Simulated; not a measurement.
PtS: the effect of Hubbard term

Crystal: PtS.

```xyz
4
Lattice="3.4945 0.0000 0.0000 0.0000 3.4945 0.0000 0.0000 0.0000 6.1163" Properties=species:S:1:pos:R:3 pbc="T T T"
Pt    0.0000    1.7472    0.0000
Pt    1.7472    0.0000    3.0581
S     0.0000    0.0000    1.5291
S     0.0000    0.0000    4.5872
```

The cell comes from a database or a generator and needn't be the stable form of this composition.

Alike in all runs:

| Property | Result |
| --- | --- |
| Program | unnamed code |
| Task | density of states |
| Functional | PBEsol |
| Potentials or basis | all-electron LAPW, scalar-relativistic |
| Cutoff | 281 eV (chosen from the basis error) |
| Basis error allowed | 0.002 eV/atom |
| k mesh | 8 × 8 × 5 |
| Occupations | fermi-dirac, width 0.05 eV |
| Spin | no spin polarisation |

```tsv
Hubbard term	gap on the mesh (eV)	pressure (GPa)
none	0.45	-3.0
Pt d U = 2 eV	?	?
Pt d U = 4 eV	1.24	-1.4
Pt d U = 6 eV	1.40	-0.5
Pt d U = 8 eV	1.51	0.4
```

Q: What does the run with Hubbard term Pt d U = 2 eV give?

A: gap on the mesh 0.89 eV; pressure -2.3 GPa.

Worked out: A parabola through the other rows of the gap on the mesh, of slope 0.192 eV per eV there, gives 0.90 eV, against the run's 0.89. A straight line through the other rows of the pressure, of slope 0.424 GPa per eV, gives -2.2 GPa, against the run's -2.3.

Caveats: spin-orbit coupling is left out, which moves the levels of the heavy elements; an odd mesh through Γ misses points on the zone boundary, where band edges often lie; U is the effective U less J, on atomic orbitals that reach past the spheres (some runs).

Timing: 5 timed runs behind this (inputs of 4 atoms) took 53 to 75 s of wall time each (median 73 s), on 2 threads of Intel Xeon at 2.5 GHz (Skylake/Cascade Lake). Launch command: `dft run input.yaml --threads 2 --pin off --max-ram 8192MiB --backend cpu --events-out ev --progress --plain --runs-dir out`. The hosts were shared, so the times are rough. The program was a development build.
